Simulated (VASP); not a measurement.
## TaAl3: single point with PBE

Crystal: TaAl3.

```
Ta Al
1.0
    -1.89066    1.89066    4.19297
     1.89066   -1.89066    4.19297
     1.89066    1.89066   -4.19297
Ta Al
1 3
Direct
  0.50000 0.50000 0.00000
  0.00000 0.00000 0.00000
  0.75000 0.25000 0.50000
  0.25000 0.75000 0.50000
```

| Property | Result |
| --- | --- |
| Program | VASP 6.6.1 |
| Task | single point |
| Functional | PBE |
| Potentials or basis | VASP PAW PBE potentials, release 64 (Ta_pv, Al) |
| Cutoff | 520 eV |
| k mesh | 16 × 16 × 16 |
| Occupations | gaussian, width 0.1 eV |
| Spin | no spin polarisation |
| Dipole correction | no |
| Further INCAR settings | ALGO = Fast; EDIFF = 1e-06; NBANDS = 18 |

```yaml
Pressure: 9.3 GPa
Band_gap_on_the_k_mesh: none (metal or under the smearing width)
```

Levels at points of the mesh, in eV from the Fermi level:
```tsv
k point	band 7	band 8	band 9	band 10	band 11	band 12	band 13	band 14
(0.00, 0.00, 0.00)	-3.02	-2.34	-2.34	0.16	1.38	1.38	1.99	1.99
(0.50, 0.00, 0.00)	-3.28	-2.36	-1.39	-0.34	1.66	1.75	2.62	3.24
(0.50, 0.50, 0.00)	-4.32	-3.48	-3.11	-2.25	1.25	2.25	2.54	2.93
(0.50, 0.50, 0.50)	-1.39	-1.39	-1.35	-0.05	-0.05	0.38	3.00	5.48
```

It took 7.3 min on 1 thread of Intel(R) Xeon(R) Platinum 8488C (Sapphire Rapids) (shared host), peak memory 0.51 GiB.

Spin-orbit coupling is left out, which matters for the levels of Ta.
